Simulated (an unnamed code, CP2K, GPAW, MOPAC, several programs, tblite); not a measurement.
# NaHF2 (R-3m) from semi-empirical methods to plane-wave DFT

A 4-atom cell of NaHF2 started from a crystallographic database with hydrogen sites as listed, relaxed with r2SCAN+rVV10 in the unnamed code, was computed with several methods. The symmetry is R-3m (No. 166, trigonal); a = 3.395 Å, c = 13.708 Å in the conventional setting, 11.41 Å³ an atom. Around Na lie 6 F at 2.27 Å; around H lie 2 F at 1.13 Å; around F lie 1 H at 1.13 Å and 3 Na at 2.27 Å. The values are computed, spin-unpolarised, and not measurements.

```cif
data_structure
_symmetry_space_group_name_H-M 'R-3m:H'
_symmetry_Int_Tables_number 166
_cell_length_a 3.3954
_cell_length_b 3.3954
_cell_length_c 13.7077
_cell_angle_alpha 90.000
_cell_angle_beta 90.000
_cell_angle_gamma 120.000
_cell_volume 136.86
loop_
_atom_site_label
_atom_site_type_symbol
_atom_site_symmetry_multiplicity
_atom_site_Wyckoff_symbol
_atom_site_fract_x
_atom_site_fract_y
_atom_site_fract_z
_atom_site_occupancy
Na1 Na 3 a 0.00000 0.00000 0.00000 1
H1 H 3 b 0.33333 0.66667 0.16667 1
F1 F 6 c 0.33333 0.66667 0.08391 1
```

Gaps and times are for a single point on this cell; volume and bulk modulus come from each method's own relaxation or energy curve at fixed shape, which is too stiff where a cell has free coordinates or axes. Times are rough, from shared hosts (Arm Neoverse V1), and each method has its own mesh and cell size. A double dagger marks a value from a curve with shape and coordinates held. PM6 (MOPAC), PM7 (MOPAC), GFN1-xTB (tblite), GFN2-xTB (tblite) treat a cluster of cells at its zone centre, which samples few k points: where these miss a band edge, the gap comes out too large for that reason alone. Gaps from k meshes are read at a limited set of points (mesh, symmetry points, PBE's band edges), so each method's own least gap may be somewhat smaller. xTB and the PM methods were fitted mostly to molecules, and can miss a solid's gap by electronvolts. Minimal bases can be far off for gaps. Curves at held shape can't give the bulk modulus of a layered or molecular crystal, so none is listed. GLLB-SC's gap includes the derivative discontinuity. d marks a direct gap, i an indirect one (no mark: not told apart), a dash a value that wasn't computed or didn't pass its checks.

```json
{"method": "light PBE (260 eV and a coarse mesh)", "kind": "light plane-wave", "gap (eV)": "7.17 i", "own volume (Å³/atom)": "–", "bulk modulus (GPa)": "–", "atoms computed": "4", "processor time": "0.97 s"}
{"method": "PBE", "kind": "semilocal", "gap (eV)": "7.14 i", "own volume (Å³/atom)": "–", "bulk modulus (GPa)": "–", "atoms computed": "4", "processor time": "3.5 s"}
{"method": "PM6 (MOPAC)", "kind": "semi-empirical", "gap (eV)": "13.42", "own volume (Å³/atom)": "–", "bulk modulus (GPa)": "–", "atoms computed": "108", "processor time": "–"}
{"method": "PM7 (MOPAC)", "kind": "semi-empirical", "gap (eV)": "16.31", "own volume (Å³/atom)": "12.03‡", "bulk modulus (GPa)": "–", "atoms computed": "108", "processor time": "–"}
{"method": "GFN1-xTB (tblite)", "kind": "tight binding", "gap (eV)": "3.49", "own volume (Å³/atom)": "11.07‡", "bulk modulus (GPa)": "–", "atoms computed": "108", "processor time": "–"}
{"method": "r2SCAN", "kind": "semilocal", "gap (eV)": "7.88 i", "own volume (Å³/atom)": "–", "bulk modulus (GPa)": "–", "atoms computed": "4", "processor time": "10 s"}
{"method": "GFN2-xTB (tblite)", "kind": "tight binding", "gap (eV)": "3.88", "own volume (Å³/atom)": "–", "bulk modulus (GPa)": "–", "atoms computed": "108", "processor time": "–"}
{"method": "PBE/SZV (CP2K)", "kind": "small basis", "gap (eV)": "5.73 i", "own volume (Å³/atom)": "–", "bulk modulus (GPa)": "–", "atoms computed": "4", "processor time": "–"}
{"method": "PBE/DZVP (CP2K)", "kind": "small basis", "gap (eV)": "7.17 i", "own volume (Å³/atom)": "–", "bulk modulus (GPa)": "–", "atoms computed": "4", "processor time": "–"}
{"method": "GLLB-SC (GPAW)", "kind": "model potential", "gap (eV)": "13.32", "own volume (Å³/atom)": "–", "bulk modulus (GPa)": "–", "atoms computed": "4", "processor time": "–"}
{"method": "PBE/single zeta (GPAW)", "kind": "small basis", "gap (eV)": "6.59 i", "own volume (Å³/atom)": "–", "bulk modulus (GPa)": "–", "atoms computed": "4", "processor time": "–"}
```

Against r2SCAN (7.88 eV) and with closed or daggered gaps left aside, the nearest gap at the points sampled is that of PBE/DZVP (CP2K) (-0.71 eV) and the farthest that of PM7 (MOPAC) (+8.43 eV). r2SCAN is only a yardstick of convenience: semilocal gaps usually lie below measured ones, which GLLB-SC and hybrids aim to mend.
